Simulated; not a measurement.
A plane-wave DFT run (scalar-relativistic PAW potentials unless the input names others): input and command.

```yaml
crystal:
  lattice:
    - [4.6401322168, 0.0, 0.0]
    - [0.0, 2.833064289, 0.0]
    - [0.0, 0.0, 4.9784085019]
  atoms:
    - { symbol: Ti, position: [0.25, 0.0, 0.7084234796] }
    - { symbol: Ti, position: [0.75, 0.0, 0.2915765204] }
    - { symbol: Pd, position: [0.25, 0.5, 0.1876033495] }
    - { symbol: Pd, position: [0.75, 0.5, 0.8123966505] }
basis:
  ecutwfc: "120 eV"
kpoints:
  mp_grid: { grid: [10, 16, 10] }
hamiltonian:
  xc: r2scan
scf:
  occupations: { method: gaussian, width: 0.1 }
  max_iter: 100
output:
  forces: true
  eigenvalues: true
  stress: true
```

```bash
dft run input.yaml --threads 1 --pin off --max-ram 2560MiB --backend cpu --events-out ev --progress --plain --runs-dir out
```

Abridged log:
```
Basis set: ecut = 120 eV, 197 PW (Γ), exchange–correlation on 72×48×72 points (64 copies of the dense FFT grid, shifted against one another)
Bands: 36, of which v1, the nominal top of the filled ones, is band 30 counted from 1 (29 counted from 0)
Symmetry: 8 space group operations
k-points: 324 of 1600
SCF iter   1: F=—  HF=-18716.362077 eV  |F-HF|=—  |Δ(HF+E_count)|=         —  Δρ=6.94e-1  dr2=2.83e2  dr2_τ=2.17e1  ethr=1.77e-3  ⟨swp⟩=4.3  Hψ=36693  notcnv=0
SCF iter   2: F=—  HF=-18615.742290 eV  |F-HF|=—  |Δ(HF+E_count)|=    1.01e2  Δρ=3.52e-1  dr2=5.25e1  dr2_τ=1.43e0  ethr=1.77e-3  ⟨swp⟩=3.9  Hψ=32787  notcnv=0  defer=315
SCF iter   3: F=—  HF=-18587.962318 eV  |F-HF|=—  |Δ(HF+E_count)|=    2.78e1  Δρ=7.01e-2  dr2=1.63e0  dr2_τ=4.62e-1  ethr=1.77e-3  ⟨swp⟩=3.1  Hψ=31728  notcnv=0  defer=353
SCF iter   4: F=—  HF=-18588.401925 eV  |F-HF|=—  |Δ(HF+E_count)|=   4.40e-1  Δρ=1.44e-2  dr2=9.86e-2  dr2_τ=6.00e-3  ethr=1.77e-3  ⟨swp⟩=2.8  Hψ=23447  notcnv=0  defer=318
SCF iter   5: F=—  HF=-18588.452784 eV  |F-HF|=—  |Δ(HF+E_count)|=   5.09e-2  Δρ=3.55e-3  dr2=6.65e-3  dr2_τ=6.09e-4  ethr=1.64e-4  ⟨swp⟩=2.3  Hψ=19931  notcnv=0  defer=318
SCF iter   6: F=—  HF=-18588.453834 eV  |F-HF|=—  |Δ(HF+E_count)|=   1.05e-3  Δρ=7.06e-4  dr2=3.84e-4  dr2_τ=2.46e-5  ethr=1.11e-5  ⟨swp⟩=1.9  Hψ=12663  notcnv=0  defer=318
SCF iter   7: F=—  HF=-18588.453877 eV  |F-HF|=—  |Δ(HF+E_count)|=   4.26e-5  Δρ=1.47e-4  dr2=2.70e-5  dr2_τ=7.63e-7  ethr=6.41e-7  ⟨swp⟩=2.0  Hψ=15887  notcnv=0  defer=318
SCF iter   8: F=—  HF=-18588.453882 eV  |F-HF|=—  |Δ(HF+E_count)|=   4.91e-6  Δρ=5.16e-5  dr2=3.06e-6  dr2_τ=1.02e-7  ethr=4.50e-8  ⟨swp⟩=2.1  Hψ=14859  notcnv=0  defer=317
SCF iter   9: F=—  HF=-18588.453881 eV  |F-HF|=—  |Δ(HF+E_count)|=   3.81e-7  Δρ=1.11e-5  dr2=1.33e-7  dr2_τ=1.90e-9  ethr=5.10e-9  ⟨swp⟩=2.0  Hψ=15603  notcnv=0  defer=317
SCF iter  10: F=-18588.453881 eV  HF=-18588.453881 eV  |F-HF|=8.00e-11  |Δ(HF+E_count)|=   4.61e-9  Δρ=2.44e-6  dr2=5.82e-9  dr2_τ=1.13e-10  ethr=1.67e-10  ⟨swp⟩=7.3  Hψ=35692  notcnv=0
the search or the solves at the SCF's close seem to have found levels that the self-consistency loop had missed (the run counts 1). By its estimate they hold under 1e-12 electrons; where the run keeps them, the occupations were computed again with them
SCF 1 converged in 10 iterations: F = -18588.453881 eV  dr2 = 5.82e-9
SCF converged after 10 iterations
Free energy (F): -18588.453881 eV
Harris-Foulkes:  -18588.453881 eV  (|F-HF|=8.00e-11)
Internal energy: -18588.437017 eV  (E = F + TS)
E sigma→0 (E₀):  -18588.445449 eV
Entropy (-TS):   -0.016864 eV (-4.216 meV/atom)
Fermi energy:    19.368510 eV
--- Forces (eV/Å), atoms counted from 1 ---
  atom   1  Ti     0.00000000     0.00000000    -6.95070225
  atom   2  Ti     0.00000000     0.00000000     6.95070225
  atom   3  Pd     0.00000000     0.00000000     4.41153285
  atom   4  Pd     0.00000000     0.00000000    -4.41153285
--- Stress (GPa, compression-positive) ---
       26.164160       0.000000       0.000000
        0.000000     -32.020624       0.000000
        0.000000       0.000000     -41.852991
  P = ⅓ Tr σ = -15.9032 GPa (-159.032 kbar)
```

Question: What is wrong with this input?

Answer: The fault is a cutoff far too low (basis.ecutwfc: 500 → "120 eV", the first being the value of the sound run). Setting it back cures it. The log, from which this was withheld above, says: «Warning: basis.ecutwfc = 120 eV is below the records' recommended 500 eV, and the density's cutoff is lower with it unless basis.ecutrho_ratio is high enough to keep the records' density cutoff: compare with a run at a higher cutoff» The run converged all the same, with an energy at zero smearing 98.5 eV/atom above the reference's, pressure -15.90 GPa, largest force 6.951 eV/Å, no gap on the mesh, so convergence alone doesn't show that an input is right. A reference run on usual settings, whose relaxation ended at this geometry, converged, and the end of its own relaxation has pressure -8.43 GPa, largest force 0.003 eV/Å, no gap on the mesh (its cell was held, or driven to that pressure on purpose).

The run took 6.5 s on 1 thread of AMD EPYC 9R45 (Zen 5), on a shared host, peak memory 0.49 GiB.